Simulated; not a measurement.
The cell is NaCoO₂ (R3m) from a database structure; cell and atoms were relaxed with r2SCAN. The symmetry is R3m (No. 160, trigonal); conventional cell a = 2.865 Å, c = 15.867 Å, 9.40 Å³ an atom. Na is surrounded by 6 O at 2.30–2.37 Å; Co is surrounded by 6 O at 1.93 Å; O is surrounded by 3 Co at 1.93 Å and 3 Na at 2.37 Å; O is surrounded by 3 Co at 1.93 Å and 3 Na at 2.30 Å.

```cif
data_structure
_symmetry_space_group_name_H-M 'R3m:H'
_symmetry_Int_Tables_number 160
_cell_length_a 2.8651
_cell_length_b 2.8651
_cell_length_c 15.8671
_cell_angle_alpha 90.000
_cell_angle_beta 90.000
_cell_angle_gamma 120.000
_cell_volume 112.80
loop_
_atom_site_label
_atom_site_type_symbol
_atom_site_symmetry_multiplicity
_atom_site_Wyckoff_symbol
_atom_site_fract_x
_atom_site_fract_y
_atom_site_fract_z
_atom_site_occupancy
Na1 Na 3 a 0.00000 0.00000 0.16925 1
Co1 Co 3 a 0.66667 0.33333 0.33266 1
O1 O 3 a 0.33333 0.66667 0.06225 1
O2 O 3 a 0.33333 0.66667 0.27015 1
```

3 runs of a PAW code on this cell differ in the functional (and in the settings that go with it). Levels are in eV from each run's valence top; v1 is the last filled band, c1 the first empty one.

Run A, mean stress -1.5 GPa (compression positive):

| point | v4 | v3 | v2 | v1 | c1 | c2 |
| --- | --- | --- | --- | --- | --- | --- |
| Γ | -1.25 | -0.82 | -0.82 | -0.58 | 5.22 | 5.22 |
| T | -1.54 | -0.79 | -0.79 | -0.23 | 5.19 | 5.19 |
| H₂ | -2.89 | -1.51 | -0.61 | -0.57 | 4.72 | 4.77 |

Run B, mean stress -1.5 GPa (compression positive):

| point | v4 | v3 | v2 | v1 | c1 | c2 |
| --- | --- | --- | --- | --- | --- | --- |
| Γ | -1.23 | -0.79 | -0.79 | -0.59 | 6.02 | 6.02 |
| T | -1.56 | -0.77 | -0.77 | -0.24 | 5.99 | 5.99 |
| H₂ | -2.88 | -1.52 | -0.62 | -0.58 | 5.52 | 5.57 |

Run C, mean stress -8.3 GPa (compression positive):

| point | v4 | v3 | v2 | v1 | c1 | c2 |
| --- | --- | --- | --- | --- | --- | --- |
| Γ | -2.33 | -1.20 | -1.20 | -0.35 | 1.92 | 1.92 |
| T | -2.30 | -1.20 | -1.20 | -0.10 | 1.89 | 1.89 |
| H₂ | -4.17 | -0.93 | -0.27 | -0.26 | 1.28 | 1.33 |

Task: Match the runs to LDA, HSE06, PBE0.

Result: A is HSE06, B is PBE0, C is LDA. In order of the gap: LDA 0.73, HSE06 4.08, PBE0 4.86 eV.

(Simulation; spin polarisation is off.)

The stress of a hybrid is loosely converged in these runs.

Wall times with 4 atoms in the input: LDA single point, 1.8 s; PBE band structure, 2.2 s; PBE relaxation, 8.2 s; r2SCAN relaxation, 15 s; PBE0 single point, 2 min; HSE06 single point, 2.1 min. They ran on 2 threads of AMD EPYC 9R45 (Zen 5). Launch command: `dft run input.yaml --threads 2 --pin off --max-ram 2211MiB --backend cpu --events-out ev --progress --plain --runs-dir out`. Each time covers all that its run computed. The hosts were shared with other jobs. The program was a development build.
